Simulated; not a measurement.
SnS: the effect of dispersion

SnS:

```
Sn S
1.0
     0.00000    3.26514    3.26514
     3.26514    0.00000    3.26514
     3.26514    3.26514    0.00000
Sn S
1 1
Cartesian
  0.0000 0.0000 0.0000
  1.6326 1.6326 1.6326
```

Measurements of this composition are mostly on another form, of space group No. 62.

Alike in all runs:

- Program: an electronic-structure code
- Task: relaxation of cell and atoms
- Functional: revPBE
- Potentials or basis: all-electron LAPW, scalar-relativistic
- Basis error allowed: 0.001 eV/atom
- k mesh: 7 × 7 × 7
- Occupations: fermi-dirac, width 0.05 eV
- Spin: no spin polarisation

Each run relaxes the cell or the atoms first.

```csv
dispersion,relaxed volume (Å³/atom),relaxed volume (Å³/atom)
none,?,?
D3(BJ),34.81,34.81
D4,33.65,33.65
```

Problem. What does the run with dispersion none give?

Solution. Relaxed volume 35.74 Å³/atom; relaxed volume 35.74 Å³/atom.

Cost: 3 timed runs behind this (inputs of 2 atoms) took 7.3 to 13 s of wall time each, on one thread of Intel Xeon Platinum 8488C (Sapphire Rapids). The hosts were shared, so the times are rough. The program was a development build.
